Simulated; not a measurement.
Crystal: LaCo2P2.

```
La Co P
1.0
    -1.90019    1.90019    5.50705
     1.90019   -1.90019    5.50705
     1.90019    1.90019   -5.50705
La Co P
1 2 2
Direct
  0.00000 0.00000 0.00000
  0.25000 0.75000 0.50000
  0.75000 0.25000 0.50000
  0.64965 0.64965 0.00000
  0.35035 0.35035 0.00000
```

The cell is a database's computed one.

Base run:

* Program: an electronic-structure code
* Functional: PBEsol
* Potentials or basis: built-in PAW
* Cutoff: 420 eV (not typed: the program's choice for these potentials)
* k mesh: 10 × 10 × 10
* Occupations: fermi-dirac, width 0.05 eV
* Spin: collinear spin, ferromagnetic start
* Starting moments: [0.0, 3.5, 3.5, 0.0, 0.0] μB

Its results: band gap on the k mesh none (metal or under the smearing width); pressure -3.7 GPa; largest force 0.295 eV/Å.

**Question.** The run is repeated on the same cell with these changes: spin from collinear spin, ferromagnetic start to no spin polarisation. What comes out?

**Answer.** Band gap on the k mesh none (metal or under the smearing width); pressure -4.1 GPa; largest force 0.324 eV/Å.

Caveats: the PAW data sets come from PBE, with cores solved anew for the run's functional, which leaves a small shift of forces and pressure.

Of two timed runs behind this (PBEsol single point; inputs of 5 atoms), the shorter needed 18 s of wall time and the longer 48 s, on one thread of Intel Xeon at 2.3 GHz. Launch command: `dft run input.yaml --threads 1 --pin off --max-ram 3584MiB --backend cpu --events-out ev --progress --plain --runs-dir out`. The hosts were shared, and the program was a development build.
